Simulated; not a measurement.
Structure: a 4-atom cell of KBiS₂ from a published structure, at its r2SCAN minimum. The symmetry is R-3m (No. 166, trigonal); a = 4.129 Å, c = 22.181 Å in the conventional setting, 27.29 Å³ an atom. Around K lie 6 S at 3.19 Å; around Bi lie 6 S at 2.85 Å; around S lie 3 Bi at 2.85 Å and 3 K at 3.19 Å.

```
K Bi S
1.0
     2.06463    1.19202    7.39364
    -2.06463    1.19202    7.39364
     0.00000   -2.38403    7.39364
K Bi S
1 1 2
Direct
  0.50000 0.50000 0.50000
  0.00000 0.00000 0.00000
  0.73748 0.73748 0.73748
  0.26252 0.26252 0.26252
```

The questions ask for values computed with an electronic-structure code on this geometry. Non-magnetic calculation; the starting structure is a published one, and the numbers are computed.

Question: What gap does LDA give, and where are the band edges?

Answer: With LDA the valence top lies at k = (-0.031, 0.115, 0.224) and the conduction bottom at T, 1.31 eV higher; the smallest vertical gap, at T, is 1.63 eV.

Question: Estimate the gap with PBE+SOC on 8×8×8.

Answer: PBE+SOC gives an indirect gap of 0.99 eV, from k = (-0.031, 0.115, 0.224) to T; the least direct gap is 1.30 eV at T. The gap differs by -0.32 eV from LDA's.

Question: How does the gap change from LDA to r2SCAN (8×8×8)?

Answer: With r2SCAN the valence top lies at k = (-0.031, 0.115, 0.224) and the conduction bottom at T, 1.78 eV higher; the smallest vertical gap, at T, is 2.10 eV. The gap differs by +0.47 eV from LDA's.

Question: Roughly how does the cost of the LDA run (8×8×8) compare with r2SCAN's (8×8×8)?

Answer: About 0.4 times as much (9 core-seconds against 23 core-seconds, on 2 threads of Arm Neoverse V2, with other jobs on the host).

Question: What do these levels agree on?

Answer: All these functionals give a gap of the same kind, indirect.

Only the levels marked +SOC include spin-orbit coupling.

Where an edge lies off the special points, it is a point of the mesh or the k point where a search put PBE's edge or least direct gap, reused for the other functionals, whose own edges may lie a little apart.

Coordinates of k points refer to the reciprocal vectors of the primitive cell of the runs.

PBE's own run along the path (1.46 eV) came before the search for the edges and missed one, so it isn't listed.
